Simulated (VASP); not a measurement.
In2Te3:

```
CELL_PARAMETERS angstrom
-2.23709 6.70678 3.22436
2.23709 -6.70678 3.22436
2.23709 6.70678 -3.22436
ATOMIC_POSITIONS crystal
Te 0.37098 0.02343 0.34755
Te 0.97318 0.97318 0.00000
Te 0.67588 0.02343 0.65245
In 0.07875 0.24005 0.83869
In 0.40136 0.24005 0.16131
```

The cell is a database's computed one.

- Program: VASP 6.6.1
- Task: single point
- Functional: PBE
- Potentials or basis: VASP PAW PBE potentials, release 64 (Te, In_d)
- Cutoff: 520 eV
- k mesh: 7 × 7 × 7
- Occupations: fermi-dirac, width 0.05 eV
- Spin: no spin polarisation

On this cell: pressure 0.0 GPa; largest force 0.068 eV/Å; band gap on the k mesh 0.12 eV, indirect (least direct gap 0.18 eV).

The same run follows on a disturbed copy (atoms moved at random, drawn with an rms of 0.05 Å):

```
Te In
1.0
    -2.23709    6.70678    3.22436
     2.23709   -6.70678    3.22436
     2.23709    6.70678   -3.22436
Te In
3 2
Direct
  0.38520 0.04013 0.35730
  0.97521 0.98460 0.00746
  0.67437 0.02335 0.65552
  0.08301 0.25526 0.85030
  0.39753 0.22712 0.15283
```

Task: What changes?

Result: The energy moves by +2.7 meV/atom; pressure -0.1 GPa; largest force 0.206 eV/Å; band gap on the k mesh 0.14 eV, indirect (least direct gap 0.20 eV).

Forces in eV/Å, atoms in the order of the input:
```
Te   0.045 -0.064 -0.163
Te   0.000  0.026 -0.190
Te  -0.139  0.005  0.106
In  -0.067 -0.045  0.147
In   0.162  0.078  0.100
```

Stress tensor (GPa, compression positive):
```
-0.28 -0.01 -0.11
-0.01  0.09 -0.24
-0.11 -0.24 -0.06
```

Caveats: spin-orbit coupling is left out, which moves the levels of the heavy elements; an odd mesh through Γ misses points on the zone boundary, where band edges often lie.

Time and hardware: of two timed runs behind this (PBE single point; inputs of 5 atoms), the shorter took 8.5 min of wall time and the longer 23 min, on one MPI rank of AMD EPYC 9R45 (Zen 5). Launch command: `mpirun -np 1 vasp_std > vasp.out`. The hosts were shared with other jobs, which can slow a run.
